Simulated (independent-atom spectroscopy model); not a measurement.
X-ray fluorescence of CdSnF₆

Material: CdSnF₆, density 4.757 g/cm³ (from a cell in the Crystallography Open Database). Simulated primary fluorescence of a thick homogeneous sample (Sherman equation, xraylib cascade cross sections); no secondary enhancement or detector response. Only a fixed set of main lines is modelled (Kα, Kβ; from Sc Lℓ, Lη, Lα, Lβ1-4,6,15, Lγ1-3; from Gd Mα and Mβ, which are rough), and Siegbahn partners within 80 eV are merged at their weighted mean. Lines under 1 keV or 0.3 % are left out.

Input settings:

```yaml
task: "xrf"
elements: ["Cd", "Sn", "F"]
counts: [1, 1, 6]
density: 4.757   # g/cm^3
photon_energy: 20.216   # keV
incidence_angle: 45   # deg
take_off_angle: 45   # deg
```

Conditions: 20.216 keV photons, incidence 45°, take-off 45° from the surface.

| energy (keV) | assignment | relative intensity | depth (μm) |
| --- | --- | --- | --- |
| 2.767 | Cd Lℓ | 1.8 | 2.5 |
| 2.957 | Cd Lη | 0.66 | 2.9 |
| 3.045 | Sn Lℓ | 2.8 | 3.1 |
| 3.133 | Cd Lα1,2 | 66.8 | 3.3 |
| 3.272 | Sn Lη | 1.2 | 3.7 |
| 3.317 | Cd Lβ1 | 29.9 | 3.8 |
| 3.389 | Cd Lβ3,4 | 18.6 | 4.1 |
| 3.430 | Cd Lβ6 | 0.61 | 4.2 |
| 3.443 | Sn Lα1,2 | 100.0 | 4.2 |
| 3.528 | Cd Lβ2,15 | 9.1 | 4.5 |
| 3.663 | Sn Lβ1 | 30.2 | 2.8 |
| 3.718 | Cd Lγ1 | 2.3 | 2.9 |
| 3.734 | Sn Lβ3,4 | 23.7 | 2.3 |
| 3.792 | Sn Lβ6 | 0.43 | 2.4 |
| 3.905 | Sn Lβ2,15 | 7.3 | 2.6 |
| 3.951 | Cd Lγ2,3 | 1.6 | 1.9 |
| 4.132 | Sn Lγ1 | 2.6 | 2.0 |
| 4.376 | Sn Lγ2,3 | 4.0 | 2.0 |

The depth is the 1/e sampling depth of each line in this geometry.

No peak is listed for F: its lines are not excited, lie outside the range or fall under the cut.
